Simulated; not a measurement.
Na$_{2}$HgO$_{2}$: stationary points along a deformation path

These are results of an electronic-structure code, DFT PBEsol, scalar-relativistic, plane waves, PAW, not measurements. Cutoff 420 eV, Γ-centred 12×12×12 k-points, Gaussian smearing of 0.05 eV. Spin–orbit coupling is left out, which can shift energies with elements as heavy as these. No spin polarisation. Energies are free energies at this smearing, counted from the undisturbed cell; pressure is positive in compression.

Zero of the scan (as given, not relaxed at this level; it stands at 0.0 GPa, and it needn't be the usual structure):

```yaml
crystal:
  lattice:
    - [-1.71000, 1.71000, 6.66000]
    - [1.71000, -1.71000, 6.66000]
    - [1.71000, 1.71000, -6.66000]
  atoms:
    - { symbol: Na, position: [0.32500, 0.32500, 0.00000] }
    - { symbol: Na, position: [0.67500, 0.67500, 0.00000] }
    - { symbol: Hg, position: [0.00000, 0.00000, 0.00000] }
    - { symbol: O, position: [0.14700, 0.14700, 0.00000] }
    - { symbol: O, position: [0.85300, 0.85300, 0.00000] }
```

At fixed volume and fractional coordinates, lengths along (0.000, 0.000, 1.000) are scaled against those across it; ρ is that ratio over its starting value. V = 15.580 Å³/atom. Δσ is the stress along the axis less the mean stress across it (compression positive).

```
    ρ  ΔE (meV/atom)  Δσ (GPa) space group
0.850          299.5     62.82       I4/mmm
0.920           74.0     27.29       I4/mmm
0.960           19.1     13.00       I4/mmm
1.000            0.0      1.80       I4/mmm
1.100           51.5    -16.95       I4/mmm
1.200          179.2    -27.52       I4/mmm
```

Q: How does the stress give the slope of the energy, and where is the energy stationary?

A: Along the path d ln(length) is 2/3 d ln ρ on the axis and −1/3 d ln ρ across it, so dE/d ln ρ = −(2/3) V Δσ: the energy falls with ρ where Δσ is positive. Δσ vanishes or changes sign between ρ = 1.000 and 1.100, a minimum (near 1.01 by linear interpolation). Pairs of stationary points between two samples would go unseen, and could change a minimum read from distant neighbours into a maximum.

Q: Integrate that slope from ρ = 1 to 0.850 by the trapezoid rule.

A: With V/N in Å³ and 1 eV/Å³ = 160.2 GPa the slopes at ρ = 1.000, 0.960, 0.920, 0.850 are -117, -843, -1769, -4072 meV/atom per unit of ln ρ. The steps add 19.6 + 55.6 + 231.1 = 306.3 meV/atom, against 299.5 from the energies; the trapezoid rule misses the curvature of the slope within each step.

Forces appear on the atoms along this scan, and letting them relax would lower the energy and soften the response.

Run times: 6 of the runs behind this (PBEsol single point; inputs of 5 atoms) took 18 to 20 s of wall time each (median 18 s), on one thread (processor not recorded). The program was a development build.
